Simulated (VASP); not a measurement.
CsIO3, 5 atoms in the cell. The typed cell holds 5 atoms: a = 4.662 Å, b = 4.662 Å, c = 4.662 Å, α = 90.00°, β = 90.00°, γ = 90.00°.  The cell isn't the ideal one: atoms moved at random, drawn with an rms of 0.05 Å.

* Program: VASP 6.6.1
* Task: single point
* Functional: PBE
* Potentials or basis: VASP PAW PBE potentials, release 64 (Cs_sv, I, O)
* Cutoff: 520 eV
* k mesh: 6 × 6 × 6
* Occupations: fermi-dirac, width 0.05 eV
* Spin: no spin polarisation
* Further INCAR settings: ALGO = Normal; EDIFF = 1e-07; NBANDS = 25

Potentials or basis: VASP PAW PBE potentials, release 64 (Cs_sv, I, O).

The run is started by

```sh
$ cat potpaw_PBE.64/Cs_sv/POTCAR potpaw_PBE.64/I/POTCAR potpaw_PBE.64/O/POTCAR > POTCAR
$ mpirun -np 1 vasp_std > vasp.out
```

Hardware: 1 thread of Intel(R) Xeon(R) Platinum 8375C CPU @ 2.90GHz (Ice Lake), with other jobs on the host.

Problem. Estimate the wall time of this run.

Solution. It took 9.3 min on 1 thread of Intel(R) Xeon(R) Platinum 8375C CPU @ 2.90GHz (Ice Lake), with other jobs on the host, peak memory 0.4 GiB. Counts: scf iterations 25, k points 112.
